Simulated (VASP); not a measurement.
TiSe2: relaxation of cell and atoms with revPBE+D3(BJ)

Crystal: TiSe2.

```
CELL_PARAMETERS angstrom
3.53600 0.00000 0.00000
-1.76800 3.06227 0.00000
0.00000 0.00000 6.00400
ATOMIC_POSITIONS crystal
Se 0.66667 0.33333 0.74480
Se 0.33333 0.66667 0.25520
Ti 0.00000 0.00000 0.00000
```

```
Program                : VASP 6.6.1
Task                   : relaxation of cell and atoms
Functional             : revPBE
Dispersion             : D3(BJ)
Potentials or basis    : VASP PAW PBE potentials, release 64 (Se, Ti_sv)
Cutoff                 : 600 eV
k mesh                 : 9 × 9 × 5
Occupations            : fermi-dirac, width 0.05 eV
Spin                   : no spin polarisation
Further INCAR settings : ALGO = Fast; EDIFF = 1e-07; IBRION = 2; EDIFFG = -0.01; NSW = 60; ISIF = 3
```

| Quantity | Value |
| --- | --- |
| Relaxed volume | 19.71 Å³/atom |
| Relaxed cell | a = 3.453 Å, b = 3.453 Å, c = 5.726 Å, α = 90.00°, β = 90.00°, γ = 120.00° |
| Space group after relaxing (to 0.05 Å) | P-3m1 (No. 164) |
| Energy gained by relaxing | 24.8 meV/atom |
| Ionic steps | 14 |
| Pressure after relaxing | 0.0 GPa |
| Largest force after relaxing | 0.007 eV/Å |
| Band gap on the k mesh | none (metal or under the smearing width) |
| Dispersion energy per atom | -0.906 eV |

Forces on the atoms (eV/Å):
```
Se   0.000  0.000  0.007
Se   0.000  0.000 -0.007
Ti   0.000  0.000  0.000
```

The path:
| step | energy change (eV) | largest force (eV/Å) | pressure (GPa) | volume (Å³) |
| --- | --- | --- | --- | --- |
| 1 | 0.0000 | 0.1697 | -2.85 | 65.01 |
| 2 | -0.0256 | 0.6433 | 1.47 | 61.45 |
| 3 | -0.0278 | 0.5351 | 0.43 | 62.21 |
| 4 | -0.0492 | 0.3052 | 0.15 | 61.31 |
| 5 | -0.0572 | 0.0354 | -0.18 | 60.23 |
| 6 | -0.0685 | 0.0183 | 0.07 | 59.50 |
| 7 | -0.0734 | 0.0110 | 0.43 | 58.73 |
| 8 | -0.0734 | 0.0143 | 0.47 | 58.67 |
| 9 | -0.0737 | 0.0992 | -0.57 | 59.37 |
| 10 | -0.0742 | 0.0631 | -0.17 | 59.07 |
| 11 | -0.0744 | 0.0076 | 0.07 | 59.12 |
| 12 | -0.0745 | 0.0146 | 0.01 | 59.11 |
| 13 | -0.0745 | 0.0117 | 0.01 | 59.11 |
| 14 | -0.0745 | 0.0069 | 0.03 | 59.12 |

Final structure:
```
CELL_PARAMETERS angstrom
3.45292 0.00000 0.00000
-1.72646 2.99032 0.00000
0.00000 0.00000 5.72602
ATOMIC_POSITIONS crystal
Se 0.66667 0.33333 0.72771
Se 0.33333 0.66667 0.27229
Ti 0.00000 0.00000 0.00000
```

Levels at points of the mesh, in eV from the Fermi level:
| k point | band 9 | band 10 | band 11 | band 12 | band 13 | band 14 | band 15 | band 16 |
| --- | --- | --- | --- | --- | --- | --- | --- | --- |
| (0.00, 0.00, 0.00) | -2.22 | 0.60 | 0.60 | 0.61 | 0.61 | 0.71 | 0.71 | 3.29 |

Run time: 9.6 min on 1 thread of Intel(R) Xeon(R) 6975P-C (Granite Rapids), on a shared host, peak memory 0.25 GiB.

Caveat: the PAW data sets were made with another functional, which shifts forces and pressure a little.
